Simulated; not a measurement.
## Magnetic states of BaNi$_{2}$P$_{2}$O$_{8}$

```xyz
13
Lattice="2.4000 1.3856 7.7577 -2.4000 1.3856 7.7577 0.0000 -2.7713 7.7577" Properties=species:S:1:pos:R:3 pbc="T T T"
Ba    0.0000    0.0000    0.0000
Ni    0.0000    0.0000    3.9317
Ni    0.0000    0.0000   19.3413
P     0.0000    0.0000   13.3439
P     0.0000    0.0000    9.9291
O     0.7692   -1.2569   12.8421
O     0.7039    1.2946   12.8421
O    -1.4731   -0.0377   12.8421
O    -0.7692    1.2569   10.4309
O    -0.7039   -1.2946   10.4309
O     1.4731    0.0377   10.4309
O     0.0000    0.0000   14.8473
O     0.0000    0.0000    8.4257
```

Method: r2SCAN, PAW datasets, plane waves to 500 eV, 5×5×5 Γ-centred mesh, fermi-dirac occupations of width 0.050 eV. The atoms are fixed and numbered as listed; spin is collinear, without spin-orbit coupling.

The cycle has several fixed points for this cell. Moments (μB):

| state | Ni2 | Ni3 | other atoms together | size of the net moment a cell |
| --- | --- | --- | --- | --- |
| A | 0.00 | 0.00 | 0.00 | 0.00 |
| B | 1.68 | 1.68 | 0.47 | 4.00 |
| C | 1.68 | -1.68 | 0.00 | 0.00 |

Site moments are taken in small spheres that don't touch (radius about 0.4 of the atom's shortest bond), so those of the magnetic atoms read low, and they needn't add up to the net moment. State A was run without spin polarisation.

Question: Which state has the lowest energy at zero smearing, and how far up are the others?

Answer: State C (antiparallel, compensated) is lowest; B (parallel moments) lies 1.3 meV above it, A (without moments) lies 267 meV above it, all counted an atom of the cell.

Question: Which states have a gap on the mesh, and what pressure does each exert on this cell?

Answer: A: a narrow gap at most, -0.3 GPa; B: gap 2.80 eV, 1.0 GPa; C: gap 3.22 eV, 0.9 GPa (positive in compression).

Question: What do states B and C say about the exchange?

Answer: Between B and C the moments keep their size (1.68 against 1.68 μB in the mean), so the difference mostly measures the exchange between the flipped sites: the antiparallel order gains 9 meV for each Ni atom. The nearest flipped pair stands 2.77 Å apart. Flipped pairs are linked through O; the widest Ni–O–Ni angle among the nearer links is 85°, at 2.77 Å between the metal atoms. Links near a right angle give weak superexchange that is often ferromagnetic, yet here the antiparallel order wins.

Question: What does magnetism gain here?

Answer: 267 meV an atom of the cell, or 1737 meV for each Ni atom, against state A, which has none. A run without spin would miss this and give wrong energies and forces. That state isn't the paramagnet, which keeps its moments, so this is no ordering energy.

The cell is that of a Crystallography Open Database entry, unchanged.

Caveats: only orders that fit this cell and collinear spins were tried, so the true order may need a larger cell or canted moments; atoms and cell are not relaxed, and each state would relax in its own way; semilocal functionals without U often misplace the states of 3d oxides, halides and chalcogenides; the k mesh is coarse, so differences of a few meV are uncertain where a state is a metal; one start a pattern, so a lower state of the same pattern may exist; the atoms stand off equilibrium, with forces up to 0.6 eV/Å.
